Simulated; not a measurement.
# MgAu: one cell under several functionals, part 2 of 2

Aim: hold the geometry of MgAu and change the functional (LDA, PBEsol, r²SCAN), with LAPW and PAW, to see how pressure and electronic structure move. Some runs scale the volume too.

Several functionals; a database cell (COD).

## Step 7: PBEsol, PAW

File input.yaml:

```yaml
crystal:
  lattice:
    - [3.259, 0.0, 0.0]
    - [0.0, 3.259, 0.0]
    - [0.0, 0.0, 3.259]
  atoms:
    - { symbol: Mg, position: [0.5, 0.5, 0.5] }
    - { symbol: Au, position: [0.0, 0.0, 0.0] }
kpoints:
  mp_grid: { grid: [11, 11, 11] }
  band_path:
    path:
      - [0.0, 0.0, 0.0]
      - [0.0, 0.5, 0.0]
      - [0.5, 0.5, 0.0]
      - [0.0, 0.0, 0.0]
      - [0.5, 0.5, 0.5]
      - [0.0, 0.5, 0.0]
      - [0.5, 0.5, 0.5]
      - [0.5, 0.5, 0.0]
    npoints: 5
scf:
  occupations: { method: fermi_dirac, width: 0.05 }
hamiltonian:
  xc: pbesol
  pseudopotentials: { kind: paw }
output:
  forces: true
  stress: true
  eigenvalues: true
  efg: { contact_densities: true }
```

What it wrote, cut to the lines that bear on the results:

```text
Au: output.efg is read without spin–orbit coupling, which moves field gradients at and beside such atoms by some per cent and up to a factor of two; PAW files take it under magnetization.noncollinear and magnetization.spin_orbit
[...]
Pseudopotentials: kind: paw
Pseudopotential: Mg, paw, valence charge 10, recommended cutoff 420 eV (normal)
Pseudopotential: Au, paw, valence charge 19, recommended cutoff 420 eV (normal)
Functional definition: PBEsol
[...]
Crystal: 2 atoms, lattice volume = 34.614 Å³
Basis set: ecut = 420 eV, 691 PW (Γ), exchange–correlation on 48×48×48 points (8 copies of the dense FFT grid, shifted against one another)
Bands: 19, of which v1, the nominal top of the filled ones, is band 15 counted from 1 (14 counted from 0)
Symmetry: 48 space group operations
Space group: Pm-3m (ITA 221), of the structure as read, at distance tolerance 3.3e-5 Å
k-points: 56 of 1331
[...]
  atom   1  Mg     0.00000000    -0.00000000    -0.00000000
  atom   2  Au    -0.00000000     0.00000000     0.00000000
[...]
--- Stress (GPa, compression-positive) ---
       -0.017256       0.000000       0.000000
        0.000000      -0.017256       0.000000
        0.000000       0.000000      -0.017256
  P = ⅓ Tr σ = -0.0173 GPa (-0.173 kbar)
--- PAW observables at the nuclei: V_zz in 10²¹ V/m², potentials from the cell's mean, atoms counted from 1 ---
  atom   1  Mg V_zz =    -0.000000   η = 0.0000   by run symmetry: forbidden
            electrostatic potential = -1109.573576 V   contact ρ = 7764.151892 e/Å³
  atom   2  Au V_zz =    +0.000000   η = 0.0000   by run symmetry: forbidden
            electrostatic potential = -16453.670680 V   contact ρ = 13062424.496101 e/Å³
--- Band table (eV; the first three rows and the last of 56) ---
  k-point 0: bands = ["-91.9238", "-61.0976", "-43.2893", "-43.2893", "-43.2893", "-28.0358", "-28.0358", "-28.0358", "5.0676", "8.4182", "8.4182", "10.2029", "10.2029", "10.2029", "19.6327", "19.6327", "19.6327", "23.1536", "23.1536"]
[...]
```

It took 4.5 s on 1 thread, shared host.

Result: pressure -0.02 GPa; no gap.

## Step 8: r²SCAN, LAPW

input.yaml, as its differences from that of step 7:

```diff
@@ -24,4 +24,4 @@
 hamiltonian:
-  xc: pbesol
-  pseudopotentials: { kind: paw }
+  xc: r2scan
+  pseudopotentials: { kind: all_electron, lapw: { basis_error: 0.001 } }
 output:
@@ -30,2 +30 @@
   eigenvalues: true
-  efg: { contact_densities: true }
```

What it wrote, cut to the lines that bear on the results:

```text
LAPW: plane waves up to 7.359 Å⁻¹, error target 1.0e-3 eV per atom; small_component_spin mean_spin; Mg in spheres of 1.261 Å, 10 of its electrons in bands, Dirac shells []; Au in spheres of 1.561 Å, 33 of its electrons in bands, Dirac shells []
[...]
[... 3 set-up lines as earlier in the session ...]
Functional definition: r2SCAN
[...]
Crystal: 2 atoms, lattice volume = 34.614 Å³
Basis set: ecut = 206.30633524844444 eV, 251 PW (Γ), exchange–correlation at level 3
Bands: 26, of which v1, the nominal top of the filled ones, is band 22 counted from 1 (21 counted from 0)
[... 2 set-up lines as earlier in the session ...]
k-points: 56 of 1331
[...]
the basis was enlarged: its passes take 1.1 MiB over the memory plan, 1 of 1 planned eigensolver slots
[...]
SCF iter  10: F=-522740.578343 eV  HF=-522740.578343 eV  |F-HF|=9.37e-9  |Δ(HF+E_count)|=   5.36e-8  Δρ=6.97e-6  dr2=1.38e-8  dr2_τ=1.29e-8  ethr=2.08e-10  ⟨swp⟩=3.0  Hψ=4391  notcnv=0
[...]
NSCF: frozen V_eff on 36 k-points
SCF converged after 10 iterations
Free energy (F): -522740.578343 eV
[...]
E sigma→0 (E₀):  -522740.575477 eV
Entropy (-TS):   -0.005732 eV (-2.866 meV/atom)
Fermi energy:    16.348161 eV
[...]
--- Forces (eV/Å), atoms counted from 1 ---
  atom   1  Mg     0.00000000    -0.00000000    -0.00000000
  atom   2  Au    -0.00000000     0.00000000     0.00000000
[...]
--- Stress (GPa, compression-positive) ---
        1.073548       0.000000       0.000000
        0.000000       1.073548       0.000000
        0.000000       0.000000       1.073548
  P = ⅓ Tr σ = 1.0735 GPa (10.735 kbar)
--- Band table (eV; the first three rows and the last of 56) ---
[... band rows left out ...]
[...]
```

It took 15 s on 1 thread, shared host.

Result: pressure 1.07 GPa; no gap.

## Step 9: r²SCAN, PAW

input.yaml, as its differences from that of step 8:

```diff
@@ -25,3 +25,3 @@
   xc: r2scan
-  pseudopotentials: { kind: all_electron, lapw: { basis_error: 0.001 } }
+  pseudopotentials: { kind: paw }
 output:
@@ -30 +30,2 @@
   eigenvalues: true
+  efg: { contact_densities: true }
```

What it wrote, cut to the lines that bear on the results:

```text
Au: output.efg is read without spin–orbit coupling, which moves field gradients at and beside such atoms by some per cent and up to a factor of two; PAW files take it under magnetization.noncollinear and magnetization.spin_orbit
[...]
[... 1 set-up line as earlier in the session ...]
Pseudopotential: Mg, paw, valence charge 10, recommended cutoff 500 eV (meta_gga)
Pseudopotential: Au, paw, valence charge 19, recommended cutoff 500 eV (meta_gga)
[... 1 set-up line as earlier in the session ...]
[...]
Crystal: 2 atoms, lattice volume = 34.614 Å³
Basis set: ecut = 500 eV, 895 PW (Γ), exchange–correlation on 96×96×96 points (64 copies of the dense FFT grid, shifted against one another)
Bands: 19, of which v1, the nominal top of the filled ones, is band 15 counted from 1 (14 counted from 0)
[... 2 set-up lines as earlier in the session ...]
k-points: 56 of 1331
[...]
  atom   1  Mg     0.00000000     0.00000000    -0.00000000
  atom   2  Au    -0.00000000    -0.00000000     0.00000000
[...]
--- Stress (GPa, compression-positive) ---
        1.123314       0.000000       0.000000
        0.000000       1.123314       0.000000
        0.000000       0.000000       1.123314
  P = ⅓ Tr σ = 1.1233 GPa (11.233 kbar)
--- PAW observables at the nuclei: V_zz in 10²¹ V/m², potentials from the cell's mean, atoms counted from 1 ---
  atom   1  Mg V_zz =    +0.000000   η = 0.0000   by run symmetry: forbidden
            electrostatic potential = -1110.552400 V   contact ρ = 7783.935340 e/Å³
  atom   2  Au V_zz =    +0.000000   η = 0.0000   by run symmetry: forbidden
            electrostatic potential = -16454.072247 V   contact ρ = 13073118.622747 e/Å³
--- Band table (eV; the first three rows and the last of 56) ---
  k-point 0: bands = ["-94.0849", "-64.4930", "-44.9024", "-44.9024", "-44.9024", "-29.5903", "-29.5903", "-29.5903", "4.6809", "8.1333", "8.1333", "9.9854", "9.9854", "9.9854", "20.0557", "20.0557", "20.0557", "23.6526", "23.6526"]
[...]
```

Run time: 7.1 s. Hardware: 1 thread, shared host.

In short: pressure 1.12 GPa; no gap.

## Step 10: r²SCAN, LAPW, volume × 1.04

File input.yaml:

```yaml
crystal:
  lattice:
    - [3.301886497, 0.0, 0.0]
    - [0.0, 3.301886497, 0.0]
    - [0.0, 0.0, 3.301886497]
  atoms:
    - { symbol: Mg, position: [0.5, 0.5, 0.5] }
    - { symbol: Au, position: [0.0, 0.0, 0.0] }
kpoints:
  mp_grid: { grid: [11, 11, 11] }
scf:
  occupations: { method: fermi_dirac, width: 0.05 }
hamiltonian:
  xc: r2scan
  pseudopotentials: { kind: all_electron, lapw: { basis_error: 0.001 } }
output:
  forces: true
  stress: true
  eigenvalues: true
```

What it wrote, cut to the lines that bear on the results:

```text
LAPW: plane waves up to 7.241 Å⁻¹, error target 1.0e-3 eV per atom; small_component_spin mean_spin; Mg in spheres of 1.277 Å, 10 of its electrons in bands, Dirac shells []; Au in spheres of 1.583 Å, 33 of its electrons in bands, Dirac shells []
[...]
[... 4 set-up lines as earlier in the session ...]
[...]
Crystal: 2 atoms, lattice volume = 35.999 Å³
Basis set: ecut = 199.7475975132183 eV, 251 PW (Γ), exchange–correlation at level 3
Bands: 26, of which v1, the nominal top of the filled ones, is band 22 counted from 1 (21 counted from 0)
[... 2 set-up lines as earlier in the session ...]
k-points: 56 of 1331
[...]
the basis was enlarged: its passes take 1.1 MiB over the memory plan, 1 of 1 planned eigensolver slots
[...]
SCF iter  10: F=-522740.572070 eV  HF=-522740.572070 eV  |F-HF|=1.94e-8  |Δ(HF+E_count)|=  8.15e-10  Δρ=8.79e-6  dr2=2.13e-8  dr2_τ=1.10e-8  ethr=2.28e-10  ⟨swp⟩=3.0  Hψ=4334  notcnv=0
[...]
SCF converged after 10 iterations
Free energy (F): -522740.572070 eV
[...]
E sigma→0 (E₀):  -522740.569212 eV
Entropy (-TS):   -0.005716 eV (-2.858 meV/atom)
Fermi energy:    15.547681 eV
[...]
--- Forces (eV/Å), atoms counted from 1 ---
  atom   1  Mg     0.00000000    -0.00000000    -0.00000000
  atom   2  Au     0.00000000     0.00000000     0.00000000
[...]
--- Stress (GPa, compression-positive) ---
       -2.391934       0.000000      -0.000000
        0.000000      -2.391934       0.000000
       -0.000000       0.000000      -2.391934
  P = ⅓ Tr σ = -2.3919 GPa (-23.919 kbar)
--- Band table (eV; the first three rows and the last of 56) ---
[... band rows left out ...]
[...]
```

Wall time 13 s (1 thread, shared host).

In short: pressure -2.39 GPa; no gap.

## Step 11: r²SCAN, PAW, volume × 1.04

input.yaml, as its differences from that of step 10:

```diff
@@ -14,3 +14,3 @@
   xc: r2scan
-  pseudopotentials: { kind: all_electron, lapw: { basis_error: 0.001 } }
+  pseudopotentials: { kind: paw }
 output:
@@ -19 +19,2 @@
   eigenvalues: true
+  efg: { contact_densities: true }
```

What it wrote, cut to the lines that bear on the results:

```text
Au: output.efg is read without spin–orbit coupling, which moves field gradients at and beside such atoms by some per cent and up to a factor of two; PAW files take it under magnetization.noncollinear and magnetization.spin_orbit
[...]
[... 4 set-up lines as earlier in the session ...]
[...]
Crystal: 2 atoms, lattice volume = 35.999 Å³
Basis set: ecut = 500 eV, 925 PW (Γ), exchange–correlation on 100×100×100 points (64 copies of the dense FFT grid, shifted against one another)
Bands: 19, of which v1, the nominal top of the filled ones, is band 15 counted from 1 (14 counted from 0)
[... 2 set-up lines as earlier in the session ...]
[...]
  atom   1  Mg     0.00000000     0.00000000    -0.00000000
  atom   2  Au    -0.00000000     0.00000000    -0.00000000
[...]
--- Stress (GPa, compression-positive) ---
       -2.350671      -0.000000       0.000000
       -0.000000      -2.350671       0.000000
        0.000000       0.000000      -2.350671
  P = ⅓ Tr σ = -2.3507 GPa (-23.507 kbar)
--- PAW observables at the nuclei: V_zz in 10²¹ V/m², potentials from the cell's mean, atoms counted from 1 ---
  atom   1  Mg V_zz =    -0.000000   η = 0.0000   by run symmetry: forbidden
            electrostatic potential = -1109.651149 V   contact ρ = 7783.810571 e/Å³
  atom   2  Au V_zz =    +0.000000   η = 0.0000   by run symmetry: forbidden
            electrostatic potential = -16453.391700 V   contact ρ = 13073108.380994 e/Å³
--- Band table (eV; the first three rows and the last of 56) ---
  k-point 0: bands = ["-94.6661", "-65.2702", "-45.4841", "-45.4841", "-45.4841", "-30.3669", "-30.3669", "-30.3669", "4.2679", "7.6562", "7.6562", "9.3756", "9.3756", "9.3756", "19.2306", "19.2306", "19.2306", "22.7704", "22.7704"]
[...]
```

It took 7 s on 1 thread, shared host.

Read from it: pressure -2.35 GPa; no gap.

## Step 12: Functionals side by side

```
                        run  pressure (GPa)  SCF cycles, all passes
                  LDA, LAPW           -3.37                      10
                   LDA, PAW           -3.40                       6
   LDA, LAPW, volume × 1.04           -6.41                      10
    LDA, PAW, volume × 1.04           -6.43                       6
               PBEsol, LAPW           -0.04                      10
                PBEsol, PAW           -0.02                       6
               r²SCAN, LAPW            1.07                      10
                r²SCAN, PAW            1.12                       7
r²SCAN, LAPW, volume × 1.04           -2.39                      10
 r²SCAN, PAW, volume × 1.04           -2.35                       7
```

## Step 13: Summary of results

This closing draws on all 2 parts.

| quantity | value |
| --- | --- |
| pressure, LDA (LAPW) | -3.37 GPa |
| pressure, PBEsol (LAPW) | -0.04 GPa |
| pressure, r²SCAN (LAPW) | 1.07 GPa |
| pressure, LDA, LAPW, volume × 1.04 | -6.41 GPa |
| pressure, r²SCAN, LAPW, volume × 1.04 | -2.39 GPa |

What this shows: At the same cell the pressure rises in the order LDA (-3.4 GPa) < PBEsol (0.0 GPa) < r²SCAN (1.1 GPa) (LAPW): the lower it is, the smaller the cell that the functional wants. A straight line through the two r²SCAN volumes puts zero pressure near 17.52 Å³/atom. Over the pairs set side by side here (LDA, LDA, PBEsol, r²SCAN, r²SCAN), PAW stays within 0.05 GPa of LAPW. Spin-orbit coupling is left out, though the cell holds Au; in elements this heavy it can shift bands and gaps by tenths of an eV.
